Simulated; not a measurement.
137Ba nuclear quadrupole resonance in Ba3V2O8

Cell: an entry of the Crystallography Open Database (COD), its atoms then relaxed with PBE in this cell.

Space group R-3m:H (No. 166); a = 5.7733, c = 21.3390 Å, γ = 120.00°.

```csv
site,Wyckoff,site symmetry,x,y,z
Ba1,3a,-3m,0.0000,0.0000,0.0000
Ba2,6c,3m,0.0000,0.0000,0.7947
V,6c,3m,0.0000,0.0000,0.4070
O6,18h,.m,0.3244,0.1622,0.4344
O12,6c,3m,0.0000,0.0000,0.3271
```

One atom of each set is listed; the run and its k-mesh use a cell of 13 atoms with edges of 7.86, 7.86, 7.86 Å.

The numbers come from a DFT calculation (PBE, plane waves and PAW, scalar-relativistic, 420 eV cutoff, Γ-centred 5×5×5 k-points, Fermi–Dirac smearing 0.02 eV).

137Ba: I = 3/2, Q = 236.0 mb (year-2017 value). Static lattice, zero field.

Sites with a gradient: Ba1 (1 atom; 6 O at 2.75 Å); Ba2 (2 atoms; 10 O at 2.60–2.94 Å).

(1) The simulated spectrum has lines at 29.0, 57.9 MHz. Sort them into the sets that belong together, and say which site each set most likely comes from.

Answers

(1) For I = 3/2 there is one line, ν = (|C_Q|/2)(1 + η²/3)^½. Ba1: 57.9 MHz (|C_Q| = 116 MHz, η = 0.00). Ba2: 29.0 MHz (|C_Q| = 58.1 MHz, η = 0.00).

The sites follow from the calculation. An axis of threefold or higher order runs through Ba2 and Ba1, so V_zz lies along it and η is zero. Like point charges on the first shell alone (each adding as 1/d³) would give the same order.

Without spin–orbit coupling (the program notes it for Ba) the gradients can shift by some per cent, and by up to a factor of two, as the program warns.

Run time: the run behind this (13 atoms in its input) needed 51 s of wall time on one thread of Intel Xeon 6975P-C (Granite Rapids). The command was `dft run input.yaml --threads 1 --pin off --max-ram 2560MiB --backend cpu --events-out ev --progress --plain --runs-dir out`. The host was shared, so the time is rough. The program was a development build.
